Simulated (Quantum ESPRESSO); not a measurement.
The system is SnS.

```
Sn S
1.0
     0.00000    2.90000    2.90000
     2.90000    0.00000    2.90000
     2.90000    2.90000    0.00000
Sn S
1 1
Cartesian
  2.9000 2.9000 2.9000
  0.0000 0.0000 0.0000
```

Measurements of this composition are mostly on another form, of space group No. 62.

Base run:

| Quantity | Value |
| --- | --- |
| Program | Quantum ESPRESSO 7.5 |
| Functional | BLYP |
| Potentials or basis | GBRV 1.5 PBE |
| Cutoff | 925 eV |
| Density cutoff | 7401 eV |
| k mesh | 6 × 6 × 6, shifted |
| Occupations | fermi-dirac, width 0.05 eV |
| Spin | no spin polarisation |

Its results: pressure 5.6 GPa; electronic dielectric tensor (diagonal) 24.96.

Q: After a change of settings the same cell gave: pressure -3.3 GPa; electronic dielectric tensor (diagonal) 31.29. Which change was it?
A. functional from BLYP to PBEsol; potentials or basis from GBRV 1.5 PBE to GBRV 1.5 PBEsol
B. functional from BLYP to LDA; potentials or basis from GBRV 1.5 PBE to GBRV 1.5 LDA
C. functional from BLYP to AM05
D. functional from BLYP to WC

A: B.

Caveats: the cell is more than 3 GPa from zero pressure, which shifts response properties; the potentials were made for another functional, which shifts forces and pressure (some runs).

Cost: 5 timed runs behind this (inputs of 2 atoms) needed 5.8 to 6.2 min of wall time each (median 6.1 min), on one thread of Arm Neoverse V2. The hosts were shared with other jobs, which can slow a run.
